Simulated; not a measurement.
HF on a (111) slab of Mg2Si (Fm-3m (No. 225)), 6 planes, outer planes Mg (top) and Mg (bottom), 1 a cell of 68.2 Å², relaxed and still whole (its atoms last):

```
CELL_PARAMETERS angstrom
8.87230 0.00000 0.00000
-4.43615 7.68364 0.00000
0.00000 0.00000 24.36325
ATOMIC_POSITIONS crystal
Mg 0.50000 0.50000 0.32836
Mg 0.50000 0.00000 0.32836
Mg 0.00000 0.50000 0.32836
Mg 0.00000 0.00000 0.32836
Si 0.33333 0.16667 0.36553
Si 0.33333 0.66667 0.36553
Si 0.83333 0.16667 0.36553
Si 0.83333 0.66667 0.36553
Mg 0.66667 0.33333 0.40270
Mg 0.66667 0.83333 0.40270
Mg 0.16667 0.33333 0.40270
Mg 0.16667 0.83333 0.40270
Mg 0.83124 0.66562 0.47659
Mg 0.83333 0.16667 0.47642
Mg 0.33438 0.66562 0.47659
Mg 0.33438 0.16876 0.47659
Si 0.66663 0.33337 0.51669
Si 0.66663 0.83325 0.51669
Si 0.16675 0.33337 0.51669
Si 0.16667 0.83333 0.51557
Mg 0.99947 0.49894 0.54563
Mg 0.99947 0.00053 0.54563
Mg 0.50000 0.50000 0.54627
Mg 0.50106 0.00053 0.54563
F 0.16667 0.83333 0.64739
H 0.16667 0.83333 0.60732
```

Theory: DFT PBE+D3(BJ), scalar-relativistic, plane waves, PAW. Settings: cutoff 420 eV, Γ-centred mesh 2×2×1 on the computed 26-atom cell, Gaussian smearing of 0.05 eV; no spin polarisation. The cell repeats along c with a dipole correction in the vacuum.

It binds with 0.50 eV a molecule against the clean slab and the free molecule (no zero-point or thermal terms); its shortest contact is H–Si 2.23 Å. Take first-order desorption with no barrier to adsorption, no reaction on the face and an assumed prefactor of 10^13 s⁻¹.

(1) How long does a molecule stay at 573 K?

(2) Where does its peak lie in a desorption experiment heated at 1 K/s?

(3) Is this physisorption or chemisorption?

The clean reference is an ideal cut relaxed in this small cell. Real faces with dangling bonds reconstruct or are passivated, and a lower clean face would weaken the binding, shorten τ and lower T_p.

## Answers

(1) τ = ν⁻¹·exp(E/k_BT) with k_BT = 0.0494 eV: E/k_BT = 10.1, so τ ≈ 2×10^-9 s. At about one hit a site a second (10⁻⁶ mbar) the coverage is near τ × 1 s⁻¹, so a layer needs roughly 4×10^2 mbar.

(2) The peak obeys E/(k_B·T_p²) = (ν/β)·exp(−E/k_BT_p). Solving gives T_p ≈ 183 K (E/k_BT_p = 31.7). An error of 0.1 eV in E moves it by about 37 K, and larger molecules have larger prefactors, which lowers it.

(3) The tightest contact, H–Si 2.24 Å, is 1.57 times the sum of covalent radii, and deformation and lateral interaction add up to +0.08 eV; about 0.04 e cross the plane between them. This is physisorption.

Wall-clock times, where recorded: PBE+D3(BJ) cell relaxation (3 atoms), 4.3 s on 4 threads; PBE+D3(BJ) single point (3 runs, 2 to 26 atoms), 1.7 to 10 s each on 4 threads; PBE+D3(BJ) relaxation (4 runs, 2 to 26 atoms), 35 s to 4.6 min each on 1 to 4 threads. They ran on Arm Neoverse V1 (where recorded). Launch command of the longest: `dft run input.yaml --threads 4 --pin off --max-ram 10240MiB --backend cpu --events-out ev --progress --plain --runs-dir out`. This isn't a like-for-like benchmark. Some hosts were shared, so the times are rough. The program was a development build.
